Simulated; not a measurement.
# NbN: relaxing cell and atoms, part 2 of 2

Wanted: the geometry at rest of NbN (a crystal from a database, its volume scaled a little), relaxing cell and atoms, and its electronic structure there.

DFT, PBE, spin-orbit coupling, plane waves, PAW. Relaxing cell and atoms. The steps go on from the part before.

### Step 3. More of the same log

Output, continued:

```text
SCF iter   4: F=—  HF=-4939.549025 eV  |F-HF|=—  |Δ(HF+E_count)|=   1.67e-4  Δρ=9.13e-4  dr2=3.64e-5  dr2_m=4.20e-5  ethr=5.93e-6  |M|=4.32e-4 ∫|m|=3.96e-3 μB  |m|>n=0.0e0 m-floor=0.0e0 τ_xc=2.0e-7 mc-row=0.0e0  β_m=0.65  ⟨swp⟩=2.9  Hψ=2084  notcnv=0
SCF iter   5: F=—  HF=-4939.549115 eV  |F-HF|=—  |Δ(HF+E_count)|=   8.94e-5  Δρ=1.66e-4  dr2=9.52e-8  dr2_m=1.38e-6  ethr=2.02e-7  |M|=3.41e-5 ∫|m|=1.09e-3 μB  |m|>n=0.0e0 m-floor=0.0e0 τ_xc=1.3e-8 mc-row=0.0e0  β_m=0.83  ⟨swp⟩=2.0  Hψ=2064  notcnv=0
iter 6 did not close the SCF: its close was put off for a magnetic moment that had not settled (scf_convergence_deferred on its scf_iter line)
SCF iter   6: F=-4939.549116 eV  HF=-4939.549116 eV  |F-HF|=9.81e-8  |Δ(HF+E_count)|=   1.51e-6  Δρ=5.84e-5  dr2=1.79e-8  dr2_m=1.72e-7  ethr=5.29e-10  |M|=6.70e-6 ∫|m|=3.81e-4 μB  |m|>n=0.0e0 m-floor=0.0e0 τ_xc=1.6e-10 mc-row=0.0e0  β_m=0.91  ⟨swp⟩=9.9  Hψ=7919  notcnv=0
iter 7 did not close the SCF: its close was put off for a magnetic moment that had not settled (scf_convergence_deferred on its scf_iter line)
SCF iter   7: F=-4939.549116 eV  HF=-4939.549116 eV  |F-HF|=2.83e-9  |Δ(HF+E_count)|=   1.63e-7  Δρ=6.13e-6  dr2=5.32e-9  dr2_m=1.90e-9  ethr=9.95e-11  |M|=1.01e-6 ∫|m|=3.46e-5 μB  |m|>n=0.0e0 m-floor=0.0e0 τ_xc=1.0e-12 mc-row=0.0e0  β_m=0.87  ⟨swp⟩=5.4  Hψ=6615  notcnv=0
iter 8 did not close the SCF: its close was put off for a magnetic moment that had not settled (scf_convergence_deferred on its scf_iter line)
SCF iter   8: F=-4939.549116 eV  HF=-4939.549116 eV  |F-HF|=1.15e-10  |Δ(HF+E_count)|=  8.67e-10  Δρ=1.60e-6  dr2=3.10e-10  dr2_m=1.29e-10  ethr=2.96e-11  |M|=3.88e-7 ∫|m|=7.53e-6 μB  |m|>n=0.0e0 m-floor=0.0e0 τ_xc=6.5e-14 mc-row=0.0e0  β_m=0.86  ⟨swp⟩=4.8  Hψ=6242  notcnv=0
SCF iter   9: F=-4939.549116 eV  HF=-4939.549116 eV  |F-HF|=7.28e-12  |Δ(HF+E_count)|=  1.55e-11  Δρ=3.80e-7  dr2=2.03e-12  dr2_m=7.27e-12  ethr=1.72e-12  |M|=1.37e-7 ∫|m|=1.98e-6 μB  |m|>n=0.0e0 m-floor=0.0e0 τ_xc=5.8e-15 mc-row=0.0e0  ⟨swp⟩=4.0  Hψ=5613  notcnv=0
the starting moments were not kept: the SCF closed with an absolute magnetisation of 1.9e-6 μB, where they sum to 1 μB in size (1 site). That is at most 0.1 of that sum. Measured as dr2_m measures the in/out step, that magnetisation stands 1.0e-12 eV from none, at or under the dr2_threshold of 2.0e-7 eV: it is no larger than a step whose dr2_m would equal this threshold.
SCF 2 converged in 9 iterations: F = -4939.549116 eV  dr2 = 2.03e-12
relax step   2: F+E_penalty+E_count = -4939.54911621 eV  Δ(F+E_penalty+E_count) = -7.594e-2 eV  max|allowed force component| = 3.701e-17 eV/Å  Δτ_max = 0.0000 Å  P = -2.214 GPa  Ω = 22.006 Å³  energy of the carried Pulay correction = -3.191e-3 eV  (9 SCF iters, dr2 threshold 2.00e-7 eV, accepted)
Crystal: 2 atoms, lattice volume = 21.995 Å³
Projection manifold: j_resolved (fully-relativistic pseudo-atomic orbitals)
iter 1 solved again at ethr=6.76e-6 eV; its pass at ethr=3.10e-3 eV (dr2=1.22e-3 eV) is discarded
SCF iter   1: F=—  HF=-4939.558094 eV  |F-HF|=—  |Δ(HF+E_count)|=         —  Δρ=2.54e-3  dr2=1.31e-3  dr2_m=4.70e-5  ethr=6.76e-6  |M|=5.10e-4 ∫|m|=3.04e-3 μB  |m|>n=0.0e0 m-floor=0.0e0 τ_xc=1.3e-10 mc-row=0.0e0  β_m=0.30  ⟨swp⟩=2.1  Hψ=6322  notcnv=0
preconditioner: auto → none  [insulator: Δε(μ)=0.323 eV  Ē_g=9.892 eV  σ=0.257 eV  W_gap=0.60  n_scr=8 (ndim 8)  ℏωp=25.0 eV  f_vac=0.000  D(μ)=0.22/eV (n_scr^D=0)  ε∞_Penn≈7.4]
SCF iter   2: F=—  HF=-4939.557791 eV  |F-HF|=—  |Δ(HF+E_count)|=   3.03e-4  Δρ=1.46e-3  dr2=3.51e-4  dr2_m=2.64e-5  ethr=6.76e-6  |M|=3.99e-4 ∫|m|=2.35e-3 μB  |m|>n=0.0e0 m-floor=0.0e0 τ_xc=7.9e-9 mc-row=0.0e0  β_m=0.44  ⟨swp⟩=1.8  Hψ=1502  notcnv=0
SCF iter   3: F=—  HF=-4939.557747 eV  |F-HF|=—  |Δ(HF+E_count)|=   4.39e-5  Δρ=6.89e-4  dr2=9.89e-5  dr2_m=5.88e-6  ethr=1.95e-6  |M|=2.07e-4 ∫|m|=1.19e-3 μB  |m|>n=0.0e0 m-floor=0.0e0 τ_xc=8.0e-9 mc-row=0.0e0  β_m=0.38  ⟨swp⟩=2.7  Hψ=2007  notcnv=0
SCF iter   4: F=—  HF=-4939.557734 eV  |F-HF|=—  |Δ(HF+E_count)|=   1.28e-5  Δρ=2.35e-4  dr2=3.26e-6  dr2_m=2.79e-6  ethr=5.49e-7  |M|=1.52e-4 ∫|m|=8.67e-4 μB  |m|>n=0.0e0 m-floor=0.0e0 τ_xc=5.7e-9 mc-row=0.0e0  β_m=0.60  ⟨swp⟩=2.1  Hψ=1596  notcnv=0
iter 5 did not close the SCF: its close was put off for a magnetic moment that had not settled (scf_convergence_deferred on its scf_iter line)
SCF iter   5: F=-4939.557740 eV  HF=-4939.557740 eV  |F-HF|=9.22e-8  |Δ(HF+E_count)|=   5.59e-6  Δρ=4.64e-5  dr2=7.77e-8  dr2_m=1.09e-7  ethr=1.11e-9  |M|=3.70e-5 ∫|m|=2.08e-4 μB  |m|>n=0.0e0 m-floor=0.0e0 τ_xc=9.0e-11 mc-row=0.0e0  β_m=0.62  ⟨swp⟩=7.2  Hψ=8294  notcnv=0
iter 6 did not close the SCF: its close was put off for a magnetic moment that had not settled (scf_convergence_deferred on its scf_iter line)
SCF iter   6: F=-4939.557740 eV  HF=-4939.557740 eV  |F-HF|=1.36e-8  |Δ(HF+E_count)|=   1.33e-7  Δρ=1.49e-5  dr2=3.10e-9  dr2_m=1.12e-8  ethr=4.32e-10  |M|=1.32e-5 ∫|m|=7.69e-5 μB  |m|>n=0.0e0 m-floor=0.0e0 τ_xc=1.7e-11 mc-row=0.0e0  β_m=0.76  ⟨swp⟩=5.7  Hψ=6926  notcnv=0
iter 7 did not close the SCF: its close was put off for a magnetic moment that had not settled (scf_convergence_deferred on its scf_iter line)
SCF iter   7: F=-4939.557740 eV  HF=-4939.557740 eV  |F-HF|=4.77e-10  |Δ(HF+E_count)|=   1.83e-8  Δρ=2.50e-6  dr2=1.23e-10  dr2_m=3.14e-10  ethr=1.72e-11  |M|=1.81e-6 ∫|m|=1.40e-5 μB  |m|>n=0.0e0 m-floor=0.0e0 τ_xc=8.3e-13 mc-row=0.0e0  β_m=0.88  ⟨swp⟩=4.9  Hψ=6192  notcnv=0
SCF iter   8: F=-4939.557740 eV  HF=-4939.557740 eV  |F-HF|=1.27e-11  |Δ(HF+E_count)|=  6.70e-10  Δρ=4.54e-7  dr2=1.49e-12  dr2_m=1.04e-11  ethr=1.00e-12  |M|=8.39e-8 ∫|m|=2.86e-6 μB  |m|>n=0.0e0 m-floor=0.0e0 τ_xc=2.5e-14 mc-row=0.0e0  ⟨swp⟩=4.0  Hψ=5578  notcnv=0
the starting moments were not kept: the SCF closed with an absolute magnetisation of 2.8e-6 μB, where they sum to 1 μB in size (1 site). That is at most 0.1 of that sum. Measured as dr2_m measures the in/out step, that magnetisation stands 2.4e-12 eV from none, at or under the dr2_threshold of 2.0e-7 eV: it is no larger than a step whose dr2_m would equal this threshold.
SCF 3 converged in 8 iterations: F = -4939.557740 eV  dr2 = 1.49e-12
relax step   3: F+E_penalty+E_count = -4939.55774010 eV  Δ(F+E_penalty+E_count) = -8.624e-3 eV  max|allowed force component| = 1.330e-17 eV/Å  Δτ_max = 0.0000 Å  P = -1.506 GPa  Ω = 21.995 Å³  energy of the carried Pulay correction = -3.187e-3 eV  (8 SCF iters, dr2 threshold 2.00e-7 eV, accepted)
[... 18 lines left out ...]
relax step   4: F+E_penalty+E_count = -4939.55876903 eV  Δ(F+E_penalty+E_count) = -1.029e-3 eV  max|allowed force component| = 4.626e-17 eV/Å  Δτ_max = 0.0000 Å  P = -0.015 GPa  Ω = 21.886 Å³  energy of the carried Pulay correction = -2.911e-3 eV  (8 SCF iters, dr2 threshold 2.00e-7 eV, accepted)
[... 12 lines left out ...]
relax step   5: F+E_penalty+E_count = -4939.56267490 eV  Δ(F+E_penalty+E_count) = -3.906e-3 eV  max|allowed force component| = 2.776e-17 eV/Å  Δτ_max = 0.0000 Å  P = +0.232 GPa  Ω = 21.886 Å³  stress off target by 3.42e-1 GPa  SCF on the basis re-selected at this cell (its energy is not comparable with the rows above)  (6 SCF iters)
[... 16 lines left out ...]
relax step   6: F+E_penalty+E_count = -4939.56264922 eV  Δ(F+E_penalty+E_count) = +2.568e-5 eV  max|allowed force component| = 3.701e-17 eV/Å  Δτ_max = 0.0000 Å  P = -0.002 GPa  Ω = 21.902 Å³  energy of the carried Pulay correction = -3.869e-5 eV  (6 SCF iters, dr2 threshold 2.00e-7 eV, accepted)
Projection manifold: j_resolved (fully-relativistic pseudo-atomic orbitals)
iter 1 solved again at ethr=2.69e-7 eV; its pass at ethr=3.10e-3 eV (dr2=4.84e-5 eV) is discarded
SCF iter   1: F=—  HF=-4939.562690 eV  |F-HF|=—  |Δ(HF+E_count)|=         —  Δρ=5.42e-6  dr2=7.69e-10  dr2_m=1.36e-11  ethr=2.69e-7  |M|=2.98e-7 ∫|m|=3.64e-6 μB  |m|>n=0.0e0 m-floor=0.0e0 τ_xc=1.9e-13 mc-row=0.0e0  β_m=0.30  ⟨swp⟩=3.0  Hψ=9324  notcnv=0
eigensolver tolerance schedule: the retry pair's looser diagonalisation over-reported the residual by 62886.61 of it (diagonalisation noise at an unbounded share of the residual, at the tolerance the schedule requests for it); recorded, not acted on — ethr = c·dr2/N_el stays at c = 1.0e-1
preconditioner: auto → none  [insulator: Δε(μ)=0.345 eV  Ē_g=9.924 eV  σ=0.257 eV  W_gap=0.64  n_scr=8 (ndim 8)  ℏωp=25.1 eV  f_vac=0.000  D(μ)=0.21/eV (n_scr^D=0)  ε∞_Penn≈7.4]
SCF iter   2: F=—  HF=-4939.562690 eV  |F-HF|=—  |Δ(HF+E_count)|=   3.05e-7  Δρ=3.77e-6  dr2=3.16e-10  dr2_m=8.83e-12  ethr=4.27e-12  |M|=2.41e-7 ∫|m|=2.92e-6 μB  |m|>n=0.0e0 m-floor=0.0e0 τ_xc=1.6e-13 mc-row=0.0e0  β_m=0.52  ⟨swp⟩=3.5  Hψ=2891  notcnv=0
SCF iter   3: F=-4939.562690 eV  HF=-4939.562690 eV  |F-HF|=9.64e-11  |Δ(HF+E_count)|=   1.38e-9  Δρ=9.66e-7  dr2=2.42e-11  dr2_m=2.09e-12  ethr=1.00e-12  |M|=9.80e-8 ∫|m|=1.42e-6 μB  |m|>n=0.0e0 m-floor=0.0e0 τ_xc=2.9e-15 mc-row=0.0e0  ⟨swp⟩=4.8  Hψ=5565  notcnv=0
the starting moments were not kept: the SCF closed with an absolute magnetisation of 1.4e-6 μB, where they sum to 1 μB in size (1 site). That is at most 0.1 of that sum. Measured as dr2_m measures the in/out step, that magnetisation stands 6.9e-13 eV from none, at or under the dr2_threshold of 1.0e-10 eV: it is no larger than a step whose dr2_m would equal this threshold.
SCF 7 converged in 3 iterations: F = -4939.562690 eV  dr2 = 2.42e-11
relax step   7: F+E_penalty+E_count = -4939.56269017 eV  Δ(F+E_penalty+E_count) = -4.095e-5 eV  max|allowed force component| = 7.401e-17 eV/Å  Δτ_max = 0.0000 Å  P = -0.001 GPa  Ω = 21.902 Å³  stress off target by 4.07e-3 GPa  SCF on the basis re-selected at this cell (its energy is not comparable with the rows above)  (3 SCF iters)
basis re-selected at this cell: Δ(F+E_penalty+E_count) = -4.095e-5 eV, ΔP = +0.001 GPa vs the last step (what re-selecting the basis moved, of the pressure what is left beyond the Pulay correction that the steps carried, after the strain that the cell walked since its last selection, with what the two solves' SCF thresholds leave and, on support functions, any second-order correction that the steps lacked; it is no measure of the basis error at this ecutwfc). This SCF's stress stands 4.07e-3 GPa from its target on what of the cell is left free (relax.cell.stress_tol is 5.00e-2 GPa) and its largest allowed force component is 7.40e-17 eV/Å (relax.f_tol is 1.00e-2 eV/Å): within both
SCF converged after 3 iterations
Magnetization: |M| = 0.0000 μB,  M = (-0.0000, +0.0000, -0.0000) μB
Absolute magnetization: 0.0000 μB (∫|m|, with the PAW one-centre terms)
  site 0: m = (-0.0000, +0.0000, -0.0000) μB, |m| = 0.0000 μB  (R = 0.92 Å)
  site 1: m = (-0.0000, +0.0000, +0.0000) μB, |m| = 0.0000 μB  (R = 0.92 Å)
Free energy (F): -4939.562690 eV
Harris-Foulkes:  -4939.562690 eV  (|F-HF|=9.64e-11)
Internal energy: -4939.555919 eV  (E = F + TS)
E sigma→0 (E₀):  -4939.559304 eV
Entropy (-TS):   -0.006772 eV (-3.386 meV/atom)
Fermi energy:    18.931861 eV
--- Per-component energies (eV) ---
  E_band       = -24.438916
  E_kinetic    = 526.612033
  E_local      = -756.311244  (includes V_loc(G=0)·N_el)
  E_nonlocal   = 162.858818
  E_hartree    = 229.515392
  E_xc         = -236.912495
  E_vxc        = -291.155200  (∫ρ·V_xc dr)
  E_paw        = -3200.659663  (= ΣΔE_a)
  E_vpaw       = -125.474191  (= ΣTr[D̂ρ^β])
  E_aug_tail   = 0.000098  (compensation charges beyond the density's cutoff)
  E_ewald      = -1664.658857
  E_smearing   = -0.006772  (= −TS)
  E_closure    = 0.000000  (closes the sum)
  Σ components = -4939.562690   (vs F -4939.562690, Δ=0.00e0)
--- Forces (eV/Å), atoms counted from 1 ---
  atom   1  Nb     0.00000000    -0.00000000     0.00000000
  atom   2  N     -0.00000000    -0.00000000     0.00000000
  max |Σ_I F_I| component: 4.44e-16 eV/Å
--- Stress (GPa, compression-positive) ---
        0.000904      -0.000000      -0.000000
       -0.000000       0.000904      -0.000000
       -0.000000      -0.000000      -0.004069
  P = ⅓ Tr σ = -0.0008 GPa (-0.008 kbar)
--- Band table (eV; the first three rows and the last of 48) ---
  k-point 0: bands = ["-36.6620", "-36.6620", "-13.7413", "-13.7413", "-11.6512", "-11.6512", "-11.5093", "-11.5093", "2.2587", "2.2587", "14.6384", "14.6384", "14.6675", "14.6675", "15.0817", "15.0817", "16.5131", "16.5131", "21.9634", "21.9634", "22.0248", "22.0248", "22.1910", "22.1910", "22.1987", "22.1987"]
  k-point 1: bands = ["-36.6415", "-36.6415", "-13.8098", "-13.8098", "-11.7863", "-11.7863", "-11.4901", "-11.4901", "2.6255", "2.6255", "14.2036", "14.2036", "14.7825", "14.8037", "14.8177", "14.8177", "17.2836", "17.2836", "20.3839", "20.4621", "20.4621", "20.5277", "22.7534", "22.7534", "23.0200", "23.0865"]
  k-point 2: bands = ["-36.5951", "-36.5951", "-13.9997", "-13.9997", "-12.0266", "-12.0266", "-11.4467", "-11.4467", "3.5044", "3.5044", "12.5432", "12.5432", "15.1265", "15.1513", "15.1513", "15.1659", "19.0485", "19.0852", "19.0852", "19.1848", "19.2008", "19.2008", "22.6995", "22.7344", "22.7344", "22.8176"]
  k-point 47: bands = ["-36.3999", "-36.3999", "-14.3276", "-14.2899", "-12.3877", "-12.3696", "-12.1372", "-12.0672", "3.7258", "3.7368", "11.5147", "11.5306", "12.8729", "12.9815", "15.3770", "15.3983", "18.4277", "18.4481", "22.4313", "22.5289", "22.9134", "22.9500", "24.1620", "24.2958", "25.3696", "25.4428"]
--- Relaxed structure (5 steps of the walk, 5 accepted, 2 SCFs on fresh bases) ---
  F+E_penalty+E_count = -4939.56269017 eV   max|allowed force component| = 7.401e-17 eV/Å   (the final SCF, on the basis selected at the relaxed cell)
  cell:  # Å, volume = 21.9017 Å³
    - [1.4812047609792485, 2.5655219024289733, -1.7134178743398474e-35]
    - [-1.4812047609792485, 2.5655219024289733, 1.7134178743398474e-35]
    - [-3.2519996969342493e-35, 0.0, 2.8817493352784203]
  atoms:
    - { symbol: Nb, position: [0.33333333333333326, 0.33333333333333337, 0.49999999999999994] }
    - { symbol: N, position: [-1.850258769982294e-17, 2.312738759183142e-17, -7.418412301374843e-68] }
--- Löwdin populations: 2 sites ---
  site symbol       q [e]
     0     Nb     12.3240
     1      N      5.6018
  spilling = 0.004124 (of n_electrons = 18.000000)
--- Bader charges: 2 sites ---
  site symbol  charge [e]  shift [e]  m_x [muB]  m_y [muB]  m_z [muB]
     0     Nb      1.5272     0.0011     0.0000     0.0000     0.0000
     1      N     -1.5272     0.0011     0.0000     0.0000     0.0000
  estimated error of the sums over rays = 4.1e-4 e
```

Wall time 45 s (2 threads of Arm Neoverse V2, shared host); peak memory 0.41 GiB.

Step by step:

| step | energy from step 1 (eV/cell) | largest force component (eV/Å) | pressure (GPa) | volume (Å³) |
| --- | --- | --- | --- | --- |
| 1 | 0.0000 | 0.0000 | 20.22 | 20.74 |
| 2 | -0.0759 | 0.0000 | -2.21 | 22.01 |
| 3 | -0.0846 | 0.0000 | -1.51 | 22.00 |
| 4 | -0.0856 | 0.0000 | -0.01 | 21.89 |
| 5 | -0.0895 | 0.0000 | 0.23 | 21.89 |
| 6 | -0.0895 | 0.0000 | 0.00 | 21.90 |
| 7 | -0.0895 | 0.0000 | 0.00 | 21.90 |

Step 1 is the start. Steps 5, 7 repeat the geometry before on a plane-wave basis chosen anew for that cell, so the energy can jump there without any move; the table keeps such jumps.

| input's cell | before | after | change |
| --- | --- | --- | --- |
| a (Å) | 2.933 | 2.962 | +1.0 % |
| b (Å) | 2.933 | 2.962 | +1.0 % |
| c (Å) | 2.783 | 2.882 | +3.5 % |
| volume (Å³/atom) | 10.37 | 10.95 | +5.6 % |

### Step 4. States by energy

States per cell by energy window, from dos.tsv and pdos.tsv (Gaussian smearing of 0.1 eV; eV from the Fermi level):

| from | to | total | N p | Nb d |
| --- | --- | --- | --- | --- |
| -8.0 | -7.0 | 0.38 | 0.20 | 0.14 |
| -7.0 | -6.0 | 1.60 | 0.88 | 0.57 |
| -6.0 | -5.0 | 0.94 | 0.58 | 0.31 |
| -5.0 | -4.0 | 1.86 | 1.23 | 0.54 |
| -4.0 | -3.0 | 1.22 | 0.83 | 0.35 |
| -3.0 | -2.0 | 0.43 | 0.10 | 0.31 |
| -2.0 | -1.0 | 0.88 | 0.09 | 0.73 |
| -1.0 | 0.0 | 0.68 | 0.08 | 0.55 |
| 0.0 | 1.0 | 0.22 | 0.01 | 0.21 |
| 1.0 | 2.0 | 1.10 | 0.14 | 0.91 |

The bands computed are complete only to about 3.1 eV above the Fermi level.

### Step 5. Charges

By element, from the tables in the log (a charge is positive for electrons lost): Löwdin charges also hold the electrons that the projection spills.

| element | atoms | Bader charge (e) | Bader volume (Å³) | Löwdin charge (e) |
| --- | --- | --- | --- | --- |
| Nb | 1 | +1.53 | 11.8 | +0.68 |
| N | 1 | -1.53 | 10.1 | -0.60 |

### Step 6. Fields in real space

Maps in the plane spanned by a and b at height 0.500 along c (axes of the input's cell), one cell: a runs left to right (9 points from zero), b bottom to top (9 points), 60° apart. Near the nuclei they are pseudo-fields. The potential's zero is the program's own.

Valence density. Ten steps from '0' (0.22 e/Å³) to '9' (5.22 e/Å³), finer at the low end (step k begins (100^(k/10) - 1)/99 of the way up):
```
000133310
222111111
566531113
689863113
699996313
589998511
269999620
026898620
002566520
```

Electrostatic energy of an electron. Ten even steps from '0' (-80.50 eV) to '9' (19.50 eV):
```
999999999
999999999
877899999
743479999
731137999
841014899
973113799
997434799
999877899
```

Atoms within 0.2 Å of the plane, in fractions of a and b: Nb at (0.33, 0.33).

Along short contacts, where the density is least:

| contact | length (Å) | minimum at (fraction) | density (e/Å³) |
| --- | --- | --- | --- |
| Nb1–N2 | 2.236 | 0.53 | 0.528 |

```
fraction  Nb1–N2
     0.2    4.82
     0.3    2.69
     0.4       1
     0.5   0.532
     0.6   0.678
     0.7    1.31
     0.8    2.64
```

(Smooth valence density in e/Å³ at fractions of each contact.)

### Step 7. Results

The summary covers parts 1 to 2.

| quantity | value |
| --- | --- |
| moves | 4 |
| energy gained | 42.8 meV/atom |
| largest move | 0.00 Å |
| space group (0.01 Å), before / after | P-6m2 / P-6m2 |
| cell | a = 2.962 Å, b = 2.962 Å, c = 2.882 Å, α = 90.00°, β = 90.00°, γ = 60.00° |
| volume | 10.95 Å³/atom (+5.6 %) |
| pressure at the end | 0.00 GPa |
| formation energy (elements from separate runs) | -1.13 eV/atom |
| character | metal |
| density of states, mean within 0.25 eV of the Fermi level | 0.22 per eV per cell |
| Bader charges | Nb +1.53, N -1.53 e |
| moments | none |

The volume grew by 5.6 %, and the atoms end where they began within the cell; the energy fell by 42.8 meV per atom. With 6 symmetry operations imposed, the end may be a saddle point towards distortions that break them. Bands cross the Fermi level: a metal; within 0.25 eV of the Fermi level the density of states averages 0.22 per eV per cell, mostly Nb d (86 %). Set against separate runs on the elements (Nb bcc, N2 molecule), it forms at -1.13 eV per atom, a bound cell by that test. Nb loses most charge (+1.53 e on average) and N gains most (-1.53 e).

Limits of this run: the k mesh is coarse for a cell without a gap; wide smearing.
